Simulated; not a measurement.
Crystal: TiNi.

```xyz
2
Lattice="2.9881 0.0000 0.0000 0.0000 2.9881 0.0000 0.0000 0.0000 2.9881" Properties=species:S:1:pos:R:3 pbc="T T T"
Ni    0.0000    0.0000    0.0000
Ti    1.4940    1.4940    1.4940
```

The cell comes from a database or a generator and needn't be the stable form of this composition.

Program: an electronic-structure code. Alike in all runs: potentials or basis all-electron LAPW, scalar-relativistic; cell as given; basis error allowed 0.001 eV/atom.

Question: Order these runs on this cell by their pressure, lowest first.
A. level LDA; spin collinear, ferromagnetic start; k mesh 9 × 9 × 9; cutoff (eV) 279; smearing fermi-dirac 0.05 eV
B. level PBE; spin collinear, ferromagnetic start; k mesh 9 × 9 × 9; cutoff (eV) 280; smearing gaussian 0.026 eV
C. level PBE+U; spin off; U Ni d U = 4 eV, Ti d U = 6 eV; k mesh 7 × 7 × 7; cutoff (eV) 280; smearing fermi-dirac 0.05 eV

Answer: A (-8.8 GPa), B (3.8 GPa), C (14.3 GPa).

Caveats: the starting moments weren't kept (some runs); the k mesh is thin for a metal, which can move the energy by tens of meV per atom (some runs); U is the effective U less J, on atomic orbitals that reach past the spheres (some runs); U without spin polarisation on a metal has little footing (some runs); the U is typed as a test and isn't derived for this compound (some runs).

Wall times with 2 atoms in the input: PBE+U single point, 4.3 s on 2 threads of Arm Neoverse V2; PBE single point, 18 s on 2 threads of Arm Neoverse N1; LDA band structure, 24 s on 2 threads of Arm Neoverse N1. The times give a sense of scale, and aren't a controlled comparison. The hosts were shared, so the times are rough. The program was a development build.
